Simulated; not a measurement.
**Calculated electric field gradients for CsB3H3**

The cell is a COD entry, ions relaxed with PBE at fixed cell.

```cif
data_CsB3H3
_symmetry_space_group_name_H-M 'Fm-3m'
_symmetry_Int_Tables_number 225
_cell_length_a 9.5640
_cell_length_b 9.5640
_cell_length_c 9.5640
_cell_angle_alpha 90.000
_cell_angle_beta 90.000
_cell_angle_gamma 90.000
loop_
_atom_site_label
_atom_site_type_symbol
_atom_site_symmetry_multiplicity
_atom_site_Wyckoff_symbol
_atom_site_fract_x
_atom_site_fract_y
_atom_site_fract_z
Cs Cs 8 c 0.2500 0.2500 0.2500
B B 24 e 0.1278 0.5000 0.5000
H H 24 e 0.2542 0.5000 0.5000
```

One atom of each set is listed; the run and its k-mesh use a cell of 14 atoms with edges of 6.76, 6.76, 6.76 Å.

Level of theory: DFT, PBE, plane waves and PAW, scalar-relativistic, 420 eV cutoff, Γ-centred 5×5×5 k-points, Fermi–Dirac smearing 0.05 eV.

V_zz is the principal component of the electric field gradient with the largest magnitude, η = (V_xx − V_yy)/V_zz and C_Q = eQV_zz/h. ν_Q = 3|C_Q|/[2I(2I − 1)].

¹³³Cs: I = 7/2, Q = -3.430 mb; 11B: I = 3/2, Q = 40.59 mb; ²H: I = 1, Q = 2.858 mb. Q values from Pyykkö, Mol. Phys. 116, 1328 (2018).

| site | atoms | first shell | C_Q (MHz) | η | ν_Q (MHz) |
| --- | --- | --- | --- | --- | --- |
| Cs | 2 | 12 H at 3.38 Å | 0 | – | 0 |
| B | 6 | 1 H at 1.21 Å, 4 B at 1.73 Å | -0.459 | 0.00 | 0.229 |
| H | 6 | 1 B at 1.21 Å | 0.131 | 0.00 | 0.197 |

An axis of threefold or higher order runs through B and H, so V_zz lies along it and η is zero. Cs sits on a cubic site, where every gradient vanishes.

The run behind this (14 atoms in its input) took 36 s on one thread of Arm Neoverse N1. Launch command: `dft run input.yaml --threads 1 --pin off --max-ram 2560MiB --backend cpu --events-out ev --progress --plain --runs-dir out`. The host was shared, and the program was a development build.
